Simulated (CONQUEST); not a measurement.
Here is a CONQUEST 1.3 calculation.

Conquest_input

```
IO.Title CdTe
IO.Coordinates coords.dat
IO.FractionalAtomicCoords T
IO.Iprint 2
IO.Iprint_init 1
General.NumberOfSpecies 2
General.PseudopotentialType hamann
AtomMove.TypeOfRun static
AtomMove.FullStress T
Grid.GridCutoff 120
DM.SolutionMethod diagon
Diag.MPMesh T
Diag.GammaCentred T
Diag.MPMeshX 6
Diag.MPMeshY 6
Diag.MPMeshZ 4
Diag.kT 0.00183747
minE.SCTolerance 1e-6
SC.MaxIters 100
IO.AtomChargeOutput T
%block ChemicalSpeciesLabel
1 127.600 Te
2 112.410 Cd
%endblock
```

coords.dat

```
    8.5652865876     0.0000000000     0.0000000000
    0.0000000000     8.5652865876     0.0000000000
    0.0000000000     0.0000000000    12.1131444589
4
  0.4930960000   0.0009700000   0.7420370000 1 T T T
  0.9930960000   0.5009700000   0.2420370000 1 T T T
  0.4957520000   0.5015830000   0.5033630000 2 T T T
  0.9957520000   0.0015830000   0.0033630000 2 T T T
```

Potentials or basis: PseudoDojo NC PBE, SZP, grid cutoff 120 Ha.

Launch:

```sh
$ Conquest
```

Q: What does it give for the band gap on the k mesh?

A: 1.14 eV.

Q: Predict the pressure.

A: 6.4 GPa.

Forces on the atoms (eV/Å):
```
Te   0.065  0.025  0.500
Te   0.065  0.025  0.500
Cd  -0.050 -0.038 -0.489
Cd  -0.050 -0.038 -0.489
```

Caveat: the atomic basis is small; spin-orbit coupling is left out, which moves the levels of the heavy elements; the basis of atomic orbitals isn't converged, which shifts pressures, moduli and gaps. A k mesh can miss the band edges.

The PBE single point behind this needed 25 s of wall time on one thread of Intel Xeon Platinum 8375C (Ice Lake). The host was shared, so the time is rough.
